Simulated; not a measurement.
An input and the part of its output that reports the observables at the nuclei.

The start is a COD entry.

```yaml
crystal:
  lattice:
    - [-3.44085, 3.44085, 3.00885]
    - [3.44085, -3.44085, 3.00885]
    - [3.44085, 3.44085, -3.00885]
  atoms:
    - { symbol: "Y", position: [0.75, 0.25, 0.5] }
    - { symbol: "Y", position: [0.0, 0.0, 0.0] }
    - { symbol: P, position: [0.5, 0.5, 0.0] }
    - { symbol: P, position: [0.25, 0.75, 0.5] }
    - { symbol: O, position: [0.5148, 0.3397, 0.1751] }
    - { symbol: O, position: [0.0897, 0.4146, 0.3249] }
    - { symbol: O, position: [0.1646, 0.3397, 0.8249] }
    - { symbol: O, position: [0.0897, 0.7648, 0.6751] }
    - { symbol: O, position: [0.2352, 0.9103, 0.3249] }
    - { symbol: O, position: [0.6603, 0.4852, 0.8249] }
    - { symbol: O, position: [0.5854, 0.9103, 0.6751] }
    - { symbol: O, position: [0.6603, 0.8354, 0.1751] }
kpoints:
  mp_grid: { grid: [5, 5, 5] }
scf:
  occupations: { method: fermi_dirac, width: 0.02 }
hamiltonian:
  xc: pbe
  pseudopotentials: { kind: paw }
output:
  forces: true
  stress: true
  populations: true
  efg: { quadrupole_moments_barn: { O: -0.02558 }, contact_densities: true }
relax:
  f_tol: 0.02
  max_steps: 60
```

```sh
dft run input.yaml --threads 1 --pin off --max-ram 2560MiB --backend cpu --events-out ev --progress --plain --runs-dir out
```

The run relaxes the ions first, and the block belongs to the relaxed positions.

Of the output, the block on the nuclei alone is shown; the set-up, the SCF iterations, energies, forces and stress are cut. One atom of each set with nearly equal values is shown.

```
--- PAW observables at the nuclei: V_zz in 10²¹ V/m², potentials from the cell's mean, atoms counted from 1 ---
  atom   1  Y  V_zz =    -2.362142   η = 0.0000   by run symmetry: allowed
            electrostatic potential = -5714.326626 V   contact ρ = 443889.016886 e/Å³
  atom   3  P  V_zz =    -0.690790   η = 0.0000   by run symmetry: allowed
            electrostatic potential = -1491.988602 V   contact ρ = 16007.488365 e/Å³
  atom   5  O  V_zz =    +9.067599   η = 0.1727   by run symmetry: allowed   C_q = -5.6085 MHz
            electrostatic potential = -623.672067 V   contact ρ = 2155.784683 e/Å³
```

The relaxation (4 steps) took 26 s of wall time (26 s of CPU time) and 0.55 GiB at its peak, on 1 thread of Arm Neoverse V2 (aarch64; 32 cores open to the job, memory cap 2.5 GiB, no GPU), a shared host with a load of 0.7 a core.

At this cell the principal stresses reach 5 GPa in size with PBE, which can matter for small gradients. Without spin–orbit coupling (the program notes it for Y) the gradients can shift by some per cent, and by up to a factor of two, as the program warns.
